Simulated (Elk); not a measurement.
## Density of states of TiAu

```cif
data_structure
_symmetry_space_group_name_H-M 'Pm-3m'
_symmetry_Int_Tables_number 221
_cell_length_a 3.2789
_cell_length_b 3.2789
_cell_length_c 3.2789
_cell_angle_alpha 90.000
_cell_angle_beta 90.000
_cell_angle_gamma 90.000
_cell_volume 35.25
loop_
_atom_site_label
_atom_site_type_symbol
_atom_site_symmetry_multiplicity
_atom_site_Wyckoff_symbol
_atom_site_fract_x
_atom_site_fract_y
_atom_site_fract_z
_atom_site_occupancy
Ti1 Ti 1 b 0.50000 0.50000 0.50000 1
Au1 Au 1 a 0.00000 0.00000 0.00000 1
```

The runs use the primitive cell with vectors (3.279, 0.000, 0.000), (0.000, 3.279, 0.000), (0.000, 0.000, 3.279) Å, to which the k mesh refers.

The cell is the one relaxed in the Materials Project (mp-11259), not relaxed further here; entries there can be hypothetical.

Runs of this kind can end on a higher state of the open shell or of the magnetic order, so this needn't be the ground state of the method.

No spin–orbit coupling, which matters for the heavy atoms here.

These are results of DFT, PBE, all-electron APW+lo, Dirac cores, scalar-relativistic bands in Elk 11.2.3 with local patches, not measurements.

Sampling and basis: a Γ-centred 9×9×9 k mesh, Fermi–Dirac smearing of 0.0816 eV, R·Kmax = 8 on the mean sphere radius, lmax = 10, spin-polarised from start moments Ti1 up, ending with a cell moment of 0.80 μB; no run of a second program bears this one out, and levels, gaps and moments can depend on Elk's basis and start.

States per eV and cell, averaged over 0.4 eV, from -8.6 to 5.9 eV, with energies (bin centres) from the Fermi level; empty bins are left out. The partial columns, the largest 3 alone, are parts inside the muffin-tin spheres by angular momentum, or the part between the spheres (interstitial), summed over atoms of an element and both spins.

| E (eV) | spin-up | spin-down | Au d | Ti d | interstitial |
| --- | --- | --- | --- | --- | --- |
| -8.5 | 0.01 | 0.00 | 0.00 | 0.00 | 0.01 |
| -8.1 | 0.05 | 0.03 | 0.00 | 0.00 | 0.04 |
| -7.7 | 0.09 | 0.08 | 0.00 | 0.00 | 0.08 |
| -7.4 | 0.13 | 0.11 | 0.01 | 0.00 | 0.11 |
| -7.0 | 0.19 | 0.17 | 0.03 | 0.00 | 0.16 |
| -6.6 | 0.35 | 0.28 | 0.12 | 0.01 | 0.25 |
| -6.2 | 0.96 | 0.77 | 0.77 | 0.06 | 0.50 |
| -5.8 | 1.77 | 1.61 | 2.22 | 0.12 | 0.71 |
| -5.4 | 2.26 | 2.16 | 3.31 | 0.15 | 0.74 |
| -5.0 | 2.70 | 2.88 | 4.37 | 0.22 | 0.76 |
| -4.7 | 2.47 | 2.58 | 4.25 | 0.18 | 0.51 |
| -4.3 | 2.01 | 2.10 | 3.39 | 0.12 | 0.42 |
| -3.9 | 0.91 | 0.97 | 1.35 | 0.06 | 0.27 |
| -3.5 | 0.58 | 0.60 | 0.74 | 0.05 | 0.21 |
| -3.1 | 0.46 | 0.47 | 0.45 | 0.06 | 0.20 |
| -2.7 | 0.40 | 0.41 | 0.32 | 0.09 | 0.19 |
| -2.3 | 0.22 | 0.27 | 0.15 | 0.09 | 0.12 |
| -2.0 | 0.17 | 0.13 | 0.10 | 0.05 | 0.08 |
| -1.6 | 0.44 | 0.23 | 0.15 | 0.17 | 0.20 |
| -1.2 | 0.76 | 0.54 | 0.20 | 0.42 | 0.41 |
| -0.8 | 1.01 | 0.74 | 0.23 | 0.68 | 0.51 |
| -0.4 | 1.67 | 0.73 | 0.30 | 1.20 | 0.61 |
| 0.0 | 1.57 | 1.02 | 0.27 | 1.48 | 0.60 |
| 0.4 | 1.49 | 1.57 | 0.23 | 1.98 | 0.63 |
| 0.7 | 1.22 | 1.71 | 0.17 | 2.08 | 0.51 |
| 1.1 | 1.40 | 1.50 | 0.16 | 2.21 | 0.41 |
| 1.5 | 1.98 | 1.28 | 0.21 | 2.61 | 0.35 |
| 1.9 | 0.75 | 1.89 | 0.20 | 2.11 | 0.27 |
| 2.3 | 0.55 | 1.03 | 0.11 | 1.19 | 0.19 |
| 2.7 | 0.58 | 0.43 | 0.06 | 0.68 | 0.15 |
| 3.1 | 0.53 | 0.68 | 0.06 | 0.75 | 0.20 |
| 3.4 | 0.40 | 0.66 | 0.05 | 0.60 | 0.19 |
| 3.8 | 0.30 | 0.42 | 0.04 | 0.36 | 0.16 |
| 4.2 | 0.28 | 0.34 | 0.04 | 0.26 | 0.16 |
| 4.6 | 0.29 | 0.32 | 0.04 | 0.21 | 0.16 |
| 5.0 | 0.33 | 0.32 | 0.03 | 0.22 | 0.16 |
| 5.4 | 0.42 | 0.38 | 0.04 | 0.25 | 0.20 |
| 5.8 | 0.38 | 0.42 | 0.04 | 0.24 | 0.20 |

(1) Which of the resolved shells contributes most within 0.3 eV of the Fermi level?

(2) Where is the centre of the filled Au d states between -15 eV and the top of the filled states?

## Answers

(1) Ti d, with 59 % of all states there; Au d follows with 9 %.

(2) -4.62 eV from the Fermi level.

Cost: the Elk run behind this (2 atoms in its input) needed 2.8 min of wall time on one thread of Arm Neoverse V2. Launch command: `OMP_NUM_THREADS=1 elk`. The host was shared with other jobs, which can slow a run.
